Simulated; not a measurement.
## AlRh: one input, then a changed one

The cell is the one relaxed in the Materials Project (mp-364), not relaxed further here; entries there can be hypothetical. The listed cell was then made from it by scaling, straining or moving an atom.

First run: DFT, r2SCAN, all-electron PAW with datasets made for the crystal, scalar-relativistic.

Command: `dft run input.yaml --threads 1 --pin off --max-ram 2048MiB --backend cpu --events-out ev --progress --plain --runs-dir out` The run took about 8.3 s on 1 thread of a shared machine.

```yaml
crystal:
  lattice:
    - [3.0261397116, 0.0, 0.0]
    - [0.0, 3.0261397116, 0.0]
    - [0.0, 0.0, 3.0261397116]
  atoms:
    - { symbol: Al, position: [0.0, 0.0, 0.0] }
    - { symbol: Rh, position: [0.5, 0.5, 0.5] }
kpoints:
  mp_grid: { grid: [11, 11, 11] }
scf:
  occupations: { method: fermi_dirac, width: 0.03 }
hamiltonian:
  xc: r2scan
  pseudopotentials: { kind: all_electron, datasets: crystal }
output:
  forces: true
  stress: true
  eigenvalues: true
  efg: { contact_densities: true }
```

Result: converged; pressure -9.08 GPa; no gap on the k mesh; 10 SCF iterations.

The input is then changed:

```diff
@@ -12,5 +12,5 @@
   occupations: { method: fermi_dirac, width: 0.03 }
 hamiltonian:
-  xc: r2scan
+  xc: rpbe
   pseudopotentials: { kind: all_electron, datasets: crystal }
 output:
```

What does the second run give?

It converged; pressure -1.04 GPa; no gap on the k mesh; 8 SCF iterations.
